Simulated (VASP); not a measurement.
# K (P4/mmm) in VASP: reference runs, part 2 of 2

VASP 6.6.1. The steps go on from the part before.

## (3) Single point, PBE (cell strained at random at fixed volume)

File INCAR:

```
PREC = Accurate ; ENCUT = 520
EDIFF = 1E-7 ; ISMEAR = -1
SIGMA = 0.05 ; LREAL = False
LASPH = True ; NELM = 100
ALGO = Normal ; ISIF = 2
LWAVE = False ; LCHARG = False
GGA = PE ; NBANDS = 10
```

File KPOINTS:

```
regular mesh
0
Gamma
  3 3 6
```

File POSCAR:

```
K
1.0
   10.2879550000      0.0361590000     -0.0363070000
    0.0361590000      9.8271930000     -0.0701010000
   -0.0155770000     -0.0300770000      4.3461710000
K
1
Direct
    0.0034990000      0.0002900000      0.0018150000
```

Potentials or basis: VASP PAW PBE potentials, release 64 (K_sv).

Launch:

```console
$ cat potpaw_PBE.64/K_sv/POTCAR > POTCAR
$ mpirun -np 1 vasp_std > vasp.out
```

OUTCAR:

```text
PREC = Accurate
   ENCUT = 520
   EDIFF = 1E-7
   ISMEAR = -1
   LREAL = False
   LASPH = True
   NELM = 100
   ISIF = 2
   GGA = PE

 ion  position               nearest neighbor table
   1  0.003  0.000  0.002-

  LATTYP: Found a triclinic cell.
 ALAT       =    11.1970206887
 B/A-ratio  =     2.0307625956
 C/A-ratio  =     0.3881660225
 COS(alpha) =     0.0003791649
 COS(beta)  =     0.3947238203
 COS(gamma) =     0.8287277815

  Lattice vectors:

 A1 = (  10.3035320000,   0.0662360000,  -4.3824780000)
 A2 = (  20.5397510000,  -9.7548750000,  -0.0025130000)
 A3 = (   0.0155770000,   0.0300770000,  -4.3461710000)

Analysis of symmetry for initial positions (statically):
=====================================================================
 Subroutine PRICEL returns:
 Original cell was already a primitive cell.

 Routine SETGRP: Setting up the symmetry group for a
 triclinic supercell.

 Subroutine GETGRP returns: Found  2 space group operations
 (whereof  1 operations were pure point group operations)
 out of a pool of  2 trial point group operations.

The static configuration has the point symmetry C_1 .
 The point group associated with its full space group is S_2 .

Analysis of symmetry for dynamics (positions and initial velocities):
=====================================================================
 Subroutine PRICEL returns:
 Original cell was already a primitive cell.

 Routine SETGRP: Setting up the symmetry group for a
 triclinic supercell.

 Subroutine GETGRP returns: Found  2 space group operations
 (whereof  1 operations were pure point group operations)
[... 113 lines left out ...]
   NUPDOWN=      -1.0000    fix difference up-down
   EMIN   =  10.00;   EMAX   =-10.00  energy-range for DOS
   EFERMI =   0.00;   METHOD = LEGACY
   ISMEAR =    -1;   SIGMA  =   0.05  broadening in eV -4-tet -1-fermi 0-gaus
   EFERMI_NEDOS =   21; number of points for ismear=-14 and -15
   IALGO  =     38    algorithm
   IMIX   =      4    mixing-type and parameters
     AMIX     =   0.40;   BMIX     =  1.00
     AMIX_MAG =   1.60;   BMIX_MAG =  1.00
  volume/ion in A,a.u.               =     439.37      2965.03
  Fermi-wavevector in a.u.,A,eV,Ry     =   0.447931  0.846467  2.729906  0.200642
  Thomas-Fermi vector in A             =   1.427117
   LORBIT       =      0    0 simple, 1 ext, 2 COOP (PROOUT), +10 PAW based schemes
   GGA     = PE    functional components
   LHFCALC =     F    Hartree Fock is set to
   AEXX    =    0.0000 exact exchange contribution
   IVDW    =     0    specifies the selected vdW correction
   LEPSILON=     F    determine dielectric tensor
   LRPA    =     F    only Hartree local field effects (RPA)
 non-spin polarized calculation
  energy-cutoff  :      520.00
  volume of cell :      439.37
 maximum number of plane-waves:     11866
 NGX is ok and might be reduce to    80
   NGX = 39   NGY = 37   NGZ = 17

 number of electron       9.0000001 magnetization

 Free energy of the ion-electron system (eV)
  ---------------------------------------------------
  ext. energy  EPLUGINS =         0.00000000
  ---------------------------------------------------
  free energy    TOTEN  =        -0.58198590 eV

  energy without entropy =       -0.58164754  energy(sigma->0) =       -0.58181672

 E-fermi :  -1.9248     XC(G=0):  -2.0562

 val. band max:       -2.2792933880   @ k =   0.3333   0.3333   0.1667
 cond. band min:      -1.5915392569   @ k =   0.0000  -0.0000   0.3333
 fundamental gap:      0.6877541312
 Fermi energy:        -1.9248140613

 k-point     1 :       0.0000    0.0000    0.0000
  band No.  band energies     occupation
      1     -34.5569      2.00000
      2     -18.0470      2.00000
      3     -18.0469      2.00000
      4     -17.9680      2.00000
      5      -2.5976      2.00000
      6      -0.5999      0.00000
      7      -0.5358      0.00000
      8      -0.0962      0.00000
      9       0.1569      0.00000
     10       0.7753      0.00000
[... 287 lines left out ...]
 k-point    24 :       0.0000   -0.0000    0.5000
  band No.  band energies     occupation
      1     -34.5532      2.00000
      2     -18.0429      2.00000
      3     -18.0394      2.00000
      4     -18.0393      2.00000
      5      -0.5986      0.00000
      6      -0.3205      0.00000
      7       0.4119      0.00000
      8       0.4318      0.00000
      9       1.4213      0.00000
     10       1.4880      0.00000

 [... further k-points ...]
[... 5 lines left out ...]
  --------------------------------------------------------------------------------------
  -------------------------------------------------------------------------------------
  Total       -0.0122066     -0.0154197     -0.2010052     -0.0000817      0.0013399      0.0006859
  in kB       -0.0445115     -0.0562283     -0.7329679     -0.0002980      0.0048859      0.0025013
  external PRESSURE =      -0.2779025 kB  Pullay stress =       0.0000000 kB

 VOLUME and BASIS-vectors are now :
 -----------------------------------------------------------------------------
  energy-cutoff  :      520.00
  volume of cell :      439.37
      direct lattice vectors                 reciprocal lattice vectors
    10.287955000  0.036159000 -0.036307000     0.097203516 -0.000355191  0.000345927
     0.036159000  9.827193000 -0.070101000    -0.000355191  0.101764779  0.000702974
    -0.015577000 -0.030077000  4.346171000     0.000806289  0.001638435  0.230101816

 POSITION                                       TOTAL-FORCE (eV/Angst)
 -----------------------------------------------------------------------------------
      0.03598      0.00292      0.00774        -0.000000     -0.000000      0.000000
 -----------------------------------------------------------------------------------
    total drift:                               -0.000002      0.000000     -0.000000

  FREE ENERGIE OF THE ION-ELECTRON SYSTEM (eV)
  ---------------------------------------------------
  free  energy   TOTEN  =        -0.5819859025 eV

  energy  without entropy=       -0.5816475397  energy(sigma->0) =       -0.58181672
```

OSZICAR:

```text
N       E                     dE             d eps       ncg     rms          rms(c)
DAV:   1     0.496160341197E+02    0.49616E+02   -0.24468E+03   696   0.509E+02
DAV:   2     0.357274604965E+01   -0.46043E+02   -0.43787E+02   642   0.127E+02
DAV:   3    -0.233937248981E+00   -0.38067E+01   -0.37961E+01   744   0.343E+01
DAV:   4    -0.575237084773E+00   -0.34130E+00   -0.34089E+00   962   0.802E+00
DAV:   5    -0.577671458303E+00   -0.24344E-02   -0.24342E-02   810   0.787E-01    0.598E-01
DAV:   6    -0.580429137577E+00   -0.27577E-02   -0.18913E-03   704   0.247E-01    0.397E-01
DAV:   7    -0.581569524186E+00   -0.11404E-02   -0.66064E-03   748   0.450E-01    0.846E-02
DAV:   8    -0.581399307869E+00    0.17022E-03   -0.91483E-04   924   0.134E-01    0.351E-02
DAV:   9    -0.581014455038E+00    0.38485E-03   -0.83249E-04   748   0.972E-02    0.254E-02
DAV:  10    -0.581455658728E+00   -0.44120E-03   -0.15899E-04   618   0.606E-02    0.151E-02
DAV:  11    -0.581794366629E+00   -0.33871E-03   -0.28304E-04   596   0.524E-02    0.899E-03
DAV:  12    -0.581887238596E+00   -0.92872E-04   -0.43433E-05   748   0.256E-02    0.484E-03
DAV:  13    -0.581984639479E+00   -0.97401E-04   -0.58235E-05   582   0.220E-02    0.206E-03
DAV:  14    -0.581985781881E+00   -0.11424E-05   -0.39911E-06   782   0.814E-03    0.113E-03
DAV:  15    -0.581985809646E+00   -0.27766E-07   -0.24244E-06   576   0.640E-03    0.371E-04
DAV:  16    -0.581985902547E+00   -0.92901E-07   -0.99111E-08   820   0.130E-03
   1 F= -.58198590E+00 E0= -.58181672E+00  d E =-.338363E-03
```

Wall time 3 min (1 thread of Intel Xeon Platinum 8175M at 2.50GHz (Skylake/Cascade Lake), shared host); peak memory 0.53 GiB.

Results:

```yaml
Free_energy: -0.5820 eV
Pressure: 0.0 GPa
Band_gap_on_the_k_mesh: none (metal or under the smearing width)
```
